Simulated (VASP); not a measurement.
# CsI (Fm-3m) in VASP: a series of runs

One crystal, CsI, is run at these levels: PBEsol; tasks: single point.

Everything below comes from runs of VASP 6.6.1. Logs are shortened: lines on timing, memory, paths and dates and some standing lists are left out, and cuts for length are marked.

## 1. Starting point

The structure is cubic, space group Fm-3m (No. 225). Conventional cell: a = 7.810 Å, b = 7.810 Å, c = 7.810 Å, α = 90.00°, β = 90.00°, γ = 90.00°. Around Cs (site symmetry m-3m) lie 6 I at 3.91 Å. Around I (site symmetry m-3m) lie 6 Cs at 3.91 Å.

The cell comes from a database or a generator and needn't be the stable form of this composition.

## 2. Single point, PBEsol

Input file INCAR:

```
SYSTEM = CsI
ADDGRID = .False. ; ALGO = Normal
EDIFF = 1E-6 ; ENCUT = 650
GGA = PS ; ISIF = 2
ISMEAR = 0 ; LASPH = .True.
LCHARG = .False. ; LREAL = .False.
LWAVE = .False. ; NELM = 100
PREC = Accurate ; SIGMA = 0.05
```

Input file KPOINTS:

```
k-points
0
Gamma
  7 7 7
  0 0 0
```

Input file POSCAR:

```
CsI
1.0
    0.0000000000      3.9050812520      3.9050812520
    3.9050812520      0.0000000000      3.9050812520
    3.9050812520      3.9050812520      0.0000000000
Cs I
1 1
Direct
    0.0068730000      0.0052240000      0.0037130000
    0.4739350000      0.5114000000      0.5078310000
```

Potentials or basis: VASP PAW PBE potentials, release 64 (Cs_sv, I).

Command:

```console
$ cat potpaw_PBE.64/Cs_sv/POTCAR potpaw_PBE.64/I/POTCAR > POTCAR
$ mpirun -np 1 vasp_std > vasp.out
```

OUTCAR:

```text
SYSTEM = CsI
   EDIFF = 1E-6
   ENCUT = 650
   GGA = PS
   ISIF = 2
   ISMEAR = 0
   LASPH = .True.
   LREAL = .False.
   NELM = 100
   PREC = Accurate

 Found    172 irreducible k-points:

 Following reciprocal coordinates:
            Coordinates               Weight
  0.000000  0.000000  0.000000      1.000000
  0.142857  0.000000  0.000000      2.000000
  0.000000  0.142857  0.000000      2.000000
  0.000000  0.000000  0.142857      2.000000
  0.142857  0.142857  0.142857      2.000000
  0.285714  0.000000  0.000000      2.000000
   k-points           NKPTS =    172   k-points in BZ     NKDIM =    172   number of bands    NBANDS=     12
   number of dos      NEDOS =    301   number of ions     NIONS =      2
   total plane-waves  NPLWV = 110592
   dimension x,y,z NGX =    48 NGY =   48 NGZ =   48
   dimension x,y,z NGXF=    96 NGYF=   96 NGZF=   96
   ions per type =               1   1
   NGX,Y,Z   is equivalent  to a cutoff of  14.45, 14.45, 14.45 a.u.
   NGXF,Y,Z  is equivalent  to a cutoff of  28.90, 28.90, 28.90 a.u.
 SYSTEM =  CsI
   PREC   = accura    normal or accurate (medium, high low for compatibility)
   ISTART =      0    job   : 0-new  1-cont  2-samecut
   ICHARG =      2    charge: 1-file 2-atom 10-const
   ISPIN  =      1    spin polarized calculation?
   LNONCOLLINEAR =      F non collinear calculations
   LSORBIT =      F    spin-orbit coupling
   LASPH  =      T    aspherical Exc in radial PAW
   ENCUT  =  650.0 eV  47.77 Ry    6.91 a.u.  11.48 11.48 11.48*2*pi/ulx,y,z
   NELM   =    100;   NELMIN=  2; NELMDL= -5     # of ELM steps
   EDIFF  = 0.1E-05   stopping-criterion for ELM
   LREAL  =      F    real-space projection
   EDIFFG = 0.1E-04   stopping-criterion for IOM
   NSW    =      0    number of steps for IOM
   IBRION =     -1    ionic relax: 0-MD 1-quasi-New 2-CG
   NFREE  =      0    steps in history (QN), initial steepest desc. (CG)
   ISIF   =      2    stress and relaxation
   ISYM   =      2    0-nonsym 1-usesym 2-fastsym
   POTIM  = 0.5000    time-step for ionic-motion
   TEBEG  =    0.0;   TEEND  =   0.0 temperature during run
   PSTRESS=    0.0 pullay stress
   NELECT =      16.0000    total number of electrons
   NUPDOWN=      -1.0000    fix difference up-down
   EMIN   =  10.00;   EMAX   =-10.00  energy-range for DOS
   EFERMI =   0.00;   METHOD = LEGACY
   ISMEAR =     0;   SIGMA  =   0.05  broadening in eV -4-tet -1-fermi 0-gaus
   EFERMI_NEDOS =   21; number of points for ismear=-14 and -15
   IALGO  =     38    algorithm
   IMIX   =      4    mixing-type and parameters
     AMIX     =   0.40;   BMIX     =  1.00
     AMIX_MAG =   1.60;   BMIX_MAG =  1.00
  volume/ion in A,a.u.               =      59.55       401.87
  Fermi-wavevector in a.u.,A,eV,Ry     =   0.838445  1.584432  9.564767  0.702991
  Thomas-Fermi vector in A             =   1.952501
   LORBIT       =      0    0 simple, 1 ext, 2 COOP (PROOUT), +10 PAW based schemes
   GGA     = PS    functional components
   LHFCALC =     F    Hartree Fock is set to
   AEXX    =    0.0000 exact exchange contribution
   IVDW    =     0    specifies the selected vdW correction
   LEPSILON=     F    determine dielectric tensor
   LRPA    =     F    only Hartree local field effects (RPA)
 non-spin polarized calculation
 Gauss-broadening in eV      SIGMA  =   0.05
  energy-cutoff  :      650.00
  volume of cell :      119.10
 maximum number of plane-waves:      4504
 NGX is ok and might be reduce to    48
   NGX = 23   NGY = 23   NGZ = 23

 number of electron      16.0000000 magnetization

 Free energy of the ion-electron system (eV)
  ---------------------------------------------------
  ext. energy  EPLUGINS =         0.00000000
  ---------------------------------------------------
  free energy    TOTEN  =        -5.74667581 eV

  energy without entropy =       -5.74667581  energy(sigma->0) =       -5.74667581

 E-fermi :  -0.6257     XC(G=0):  -6.8715

 val. band max:       -0.8576883591   @ k =   0.0000   0.0000   0.0000
 cond. band min:       2.9262866274   @ k =   0.0000   0.0000   0.0000
 fundamental gap:      3.7839749865
 Fermi energy:        -0.6256670169

 k-point     1 :       0.0000    0.0000    0.0000
  band No.  band energies     occupation
      1     -20.7928      2.00000
      2     -11.0728      2.00000
      3      -7.5747      2.00000
      4      -7.5725      2.00000
      5      -7.5709      2.00000
      6      -0.8589      2.00000
      7      -0.8579      2.00000
      8      -0.8577      2.00000
      9       2.9263      0.00000
     10       4.7622      0.00000
     11       4.7754      0.00000
     12       4.7934      0.00000

 k-point     2 :       0.1429    0.0000    0.0000
  band No.  band energies     occupation
      1     -20.7914      2.00000
      2     -11.0798      2.00000
      3      -7.5754      2.00000
      4      -7.5739      2.00000
      5      -7.5631      2.00000
      6      -1.0421      2.00000
      7      -0.9259      2.00000
      8      -0.9256      2.00000
      9       3.3249      0.00000
     10       4.7536      0.00000
     11       4.9514      0.00000
     12       4.9612      0.00000

 k-point     3 :       0.0000    0.1429    0.0000
  band No.  band energies     occupation
      1     -20.7913      2.00000
      2     -11.0802      2.00000
      3      -7.5778      2.00000
      4      -7.5737      2.00000
      5      -7.5606      2.00000
      6      -1.0441      2.00000
      7      -0.9250      2.00000
      8      -0.9205      2.00000
      9       3.3260      0.00000
     10       4.7163      0.00000
     11       4.9481      0.00000
     12       4.9677      0.00000

 k-point     4 :       0.0000    0.0000    0.1429
  band No.  band energies     occupation
      1     -20.7913      2.00000
      2     -11.0802      2.00000
      3      -7.5779      2.00000
      4      -7.5737      2.00000
      5      -7.5605      2.00000
      6      -1.0442      2.00000
      7      -0.9250      2.00000
      8      -0.9204      2.00000
      9       3.3261      0.00000
     10       4.7155      0.00000
     11       4.9482      0.00000
     12       4.9676      0.00000

 k-point     5 :       0.1429    0.1429    0.1429
  band No.  band energies     occupation
      1     -20.7913      2.00000
      2     -11.0800      2.00000
      3      -7.5756      2.00000
      4      -7.5752      2.00000
      5      -7.5615      2.00000
      6      -1.0433      2.00000
      7      -0.9250      2.00000
      8      -0.9231      2.00000
      9       3.3255      0.00000
     10       4.7331      0.00000
     11       4.9462      0.00000
     12       4.9679      0.00000

 k-point     6 :       0.2857    0.0000    0.0000
  band No.  band energies     occupation
      1     -20.7882      2.00000
      2     -11.0954      2.00000
      3      -7.5770      2.00000
      4      -7.5754      2.00000
      5      -7.5477      2.00000
      6      -1.3824      2.00000
      7      -1.0684      2.00000
      8      -1.0680      2.00000
      9       4.1937      0.00000
     10       4.8933      0.00000
     11       5.4907      0.00000
     12       5.4956      0.00000

 [... further k-points ...]
[... 5 lines left out ...]
  --------------------------------------------------------------------------------------
  -------------------------------------------------------------------------------------
  Total       -0.3915954     -0.3244301     -0.3351323      0.0048557     -0.0128986      0.0044690
  in kB       -5.2677839     -4.3642693     -4.5082362      0.0653196     -0.1735132      0.0601174
  external PRESSURE =      -4.7134298 kB  Pullay stress =       0.0000000 kB

 VOLUME and BASIS-vectors are now :
 -----------------------------------------------------------------------------
  energy-cutoff  :      650.00
  volume of cell :      119.10
      direct lattice vectors                 reciprocal lattice vectors
     0.000000000  3.905081252  3.905081252    -0.128038309  0.128038309  0.128038309
     3.905081252  0.000000000  3.905081252     0.128038309 -0.128038309  0.128038309
     3.905081252  3.905081252  0.000000000     0.128038309  0.128038309 -0.128038309

 POSITION                                       TOTAL-FORCE (eV/Angst)
 -----------------------------------------------------------------------------------
      0.03490      0.04134      0.04724         0.025014     -0.073439     -0.067713
      3.98018      3.83388      3.84781        -0.025014      0.073439      0.067713
 -----------------------------------------------------------------------------------
    total drift:                                0.000027      0.000023      0.000006

  FREE ENERGIE OF THE ION-ELECTRON SYSTEM (eV)
  ---------------------------------------------------
  free  energy   TOTEN  =        -5.7466758113 eV

  energy  without entropy=       -5.7466758113  energy(sigma->0) =       -5.74667581
```

It took 3.2 min on 1 thread of AMD EPYC 9R45 (Zen 5), shared host; peak memory 0.55 GiB.

The run converged, but some of its settings lie outside the range that counts as converged, so its numbers aren't taken as properties of the crystal.

Results:

- Free energy: -5.7467 eV
- Pressure: -0.5 GPa
- Largest force: 0.103 eV/Å
- Band gap on the k mesh: 3.78 eV, direct

Caveat: the PAW data sets were made with another functional, which shifts forces and pressure a little; spin-orbit coupling is left out, which moves the levels of the heavy elements; an odd mesh through Γ misses points on the zone boundary, where band edges often lie.

## 3. Single point, PBEsol

INCAR, as its differences from that of step 2:

```diff
@@ -2,3 +2,3 @@
 ADDGRID = .False. ; ALGO = Normal
-EDIFF = 1E-6 ; ENCUT = 650
+EDIFF = 1E-6 ; ENCUT = 460
 GGA = PS ; ISIF = 2
```

Input file KPOINTS:

```
k-points
0
Gamma
  9 9 9
  0 0 0
```

Input file POSCAR:

```
CsI
1.0
    0.0000000000      3.9050812520      3.9050812520
    3.9050812520      0.0000000000      3.9050812520
    3.9050812520      3.9050812520      0.0000000000
Cs I
1 1
Direct
    0.0000000000      0.0000000000      0.0000000000
    0.5000000000      0.5000000000      0.5000000000
```

Potentials or basis: VASP PAW PBE potentials, release 64 (Cs_sv, I).

Command:

```console
$ cat potpaw_PBE.64/Cs_sv/POTCAR potpaw_PBE.64/I/POTCAR > POTCAR
$ mpirun -np 1 vasp_std > vasp.out
```

Run time: 24 s. Hardware: 1 thread of AMD EPYC 9R45 (Zen 5), shared host; peak memory 0.22 GiB.

The run converged, but some of its settings lie outside the range that counts as converged, so its numbers aren't taken as properties of the crystal.

What came out:

| Property | Result |
| --- | --- |
| Free energy | -5.7548 eV |
| Pressure | -0.5 GPa |
| Band gap on the k mesh | 3.78 eV, direct |

Caveat: the PAW data sets were made with another functional, which shifts forces and pressure a little; spin-orbit coupling is left out, which moves the levels of the heavy elements; an odd mesh through Γ misses points on the zone boundary, where band edges often lie.

## 4. Single point, PBEsol

INCAR is that of step 3.

KPOINTS is that of step 3.

Input file POSCAR:

```
CsI
1.0
    0.0000000000      3.9050812520      3.9050812520
    3.9050812520      0.0000000000      3.9050812520
    3.9050812520      3.9050812520      0.0000000000
Cs I
1 1
Direct
    0.0068730000      0.0052240000      0.0037130000
    0.4739350000      0.5114000000      0.5078310000
```

Command:

```console
$ cat potpaw_PBE.64/Cs_sv/POTCAR potpaw_PBE.64/I/POTCAR > POTCAR
$ mpirun -np 1 vasp_std > vasp.out
```

Run time: 3.7 min. Hardware: 1 thread of AMD EPYC 9R45 (Zen 5), shared host; peak memory 0.58 GiB.

These settings aren't checked as converged: the numbers below hold their error.

Results:

```yaml
Free_energy: -5.7466 eV
Pressure: -0.5 GPa
Largest_force: 0.103 eV/Å
Band_gap_on_the_k_mesh: 3.78 eV, direct
```

Caveat: the PAW data sets were made with another functional, which shifts forces and pressure a little; spin-orbit coupling is left out, which moves the levels of the heavy elements; an odd mesh through Γ misses points on the zone boundary, where band edges often lie.

## 5. Single point, PBEsol

INCAR, as its differences from that of step 4:

```diff
@@ -2,3 +2,3 @@
 ADDGRID = .False. ; ALGO = Normal
-EDIFF = 1E-6 ; ENCUT = 460
+EDIFF = 1E-6 ; ENCUT = 520
 GGA = PS ; ISIF = 2
```

KPOINTS is that of step 4.

Input file POSCAR:

```
CsI
1.0
    0.0000000000      3.9050812520      3.9050812520
    3.9050812520      0.0000000000      3.9050812520
    3.9050812520      3.9050812520      0.0000000000
Cs I
1 1
Direct
    0.0000000000      0.0000000000      0.0000000000
    0.5000000000      0.5000000000      0.5000000000
```

Potentials or basis: VASP PAW PBE potentials, release 64 (Cs_sv, I).

Command:

```console
$ cat potpaw_PBE.64/Cs_sv/POTCAR potpaw_PBE.64/I/POTCAR > POTCAR
$ mpirun -np 1 vasp_std > vasp.out
```

OUTCAR:

```text
SYSTEM = CsI
   EDIFF = 1E-6
   ENCUT = 520
   GGA = PS
   ISIF = 2
   ISMEAR = 0
   LASPH = .True.
   LREAL = .False.
   NELM = 100
   PREC = Accurate

 Found     35 irreducible k-points:

 Following reciprocal coordinates:
            Coordinates               Weight
  0.000000  0.000000  0.000000      1.000000
  0.111111  0.000000  0.000000      8.000000
  0.222222  0.000000  0.000000      8.000000
  0.333333  0.000000  0.000000      8.000000
  0.444444  0.000000  0.000000      8.000000
  0.111111  0.111111  0.000000      6.000000
[... 161 lines left out ...]
     10       4.5435      0.00000
     11       5.0154      0.00000
     12       5.0154      0.00000

 [... further k-points ...]
[... 5 lines left out ...]
  --------------------------------------------------------------------------------------
  -------------------------------------------------------------------------------------
  Total       -0.3970163     -0.3970163     -0.3970163      0.0000000     -0.0000000      0.0000000
  in kB       -5.3407065     -5.3407065     -5.3407065      0.0000000     -0.0000000      0.0000000
  external PRESSURE =      -5.3407065 kB  Pullay stress =       0.0000000 kB

 VOLUME and BASIS-vectors are now :
 -----------------------------------------------------------------------------
  energy-cutoff  :      520.00
  volume of cell :      119.10
      direct lattice vectors                 reciprocal lattice vectors
     0.000000000  3.905081252  3.905081252    -0.128038309  0.128038309  0.128038309
     3.905081252  0.000000000  3.905081252     0.128038309 -0.128038309  0.128038309
     3.905081252  3.905081252  0.000000000     0.128038309  0.128038309 -0.128038309

 POSITION                                       TOTAL-FORCE (eV/Angst)
 -----------------------------------------------------------------------------------
      0.00000      0.00000      0.00000         0.000000     -0.000000      0.000000
      3.90508      3.90508      3.90508        -0.000000      0.000000     -0.000000
 -----------------------------------------------------------------------------------
    total drift:                               -0.000000     -0.000000     -0.000000

  FREE ENERGIE OF THE ION-ELECTRON SYSTEM (eV)
  ---------------------------------------------------
  free  energy   TOTEN  =        -5.7546711994 eV

  energy  without entropy=       -5.7546711994  energy(sigma->0) =       -5.75467120
```

stdout:

```text
POSCAR found type information on POSCAR CsI
 POSCAR found :  2 types and       2 ions
 scaLAPACK will be used
 -----------------------------------------------------------------------------
|                                                                             |
|                                                                             |
|     You enforced a specific xc type in the INCAR file but a different       |
|     I HOPE YOU KNOW WHAT YOU ARE DOING!                                     |
|                                                                             |
 -----------------------------------------------------------------------------

 LDA part: xc-table for (Slater+PW92), standard interpolation
 POSCAR, INCAR and KPOINTS ok, starting setup
 FFT: planning ... GRIDC
 FFT: planning ... GRID_SOFT
 FFT: planning ... GRID
 WAVECAR not read
 entering main loop
```

It took 30 s on 1 thread of AMD EPYC 9R45 (Zen 5), shared host; peak memory 0.24 GiB.

The run converged, but some of its settings lie outside the range that counts as converged, so its numbers aren't taken as properties of the crystal.

What came out:

```
Free energy            : -5.7547 eV
Pressure               : -0.5 GPa
Band gap on the k mesh : 3.78 eV, direct
```

Caveat: the PAW data sets were made with another functional, which shifts forces and pressure a little; spin-orbit coupling is left out, which moves the levels of the heavy elements; an odd mesh through Γ misses points on the zone boundary, where band edges often lie.

## 6. Single point, PBEsol

INCAR is that of step 5.

KPOINTS is that of step 5.

Input file POSCAR:

```
CsI
1.0
    0.0000000000      3.9050812520      3.9050812520
    3.9050812520      0.0000000000      3.9050812520
    3.9050812520      3.9050812520      0.0000000000
Cs I
1 1
Direct
    0.0068730000      0.0052240000      0.0037130000
    0.4739350000      0.5114000000      0.5078310000
```

Potentials or basis: VASP PAW PBE potentials, release 64 (Cs_sv, I).

Command:

```console
$ cat potpaw_PBE.64/Cs_sv/POTCAR potpaw_PBE.64/I/POTCAR > POTCAR
$ mpirun -np 1 vasp_std > vasp.out
```

Run time: 4.6 min. Hardware: 1 thread of AMD EPYC 9R45 (Zen 5), shared host; peak memory 0.67 GiB.

These settings aren't checked as converged: the numbers below hold their error.

Results:

| Property | Result |
| --- | --- |
| Free energy | -5.7466 eV |
| Pressure | -0.5 GPa |
| Largest force | 0.103 eV/Å |
| Band gap on the k mesh | 3.78 eV, direct |

Caveat: the PAW data sets were made with another functional, which shifts forces and pressure a little; spin-orbit coupling is left out, which moves the levels of the heavy elements; an odd mesh through Γ misses points on the zone boundary, where band edges often lie.
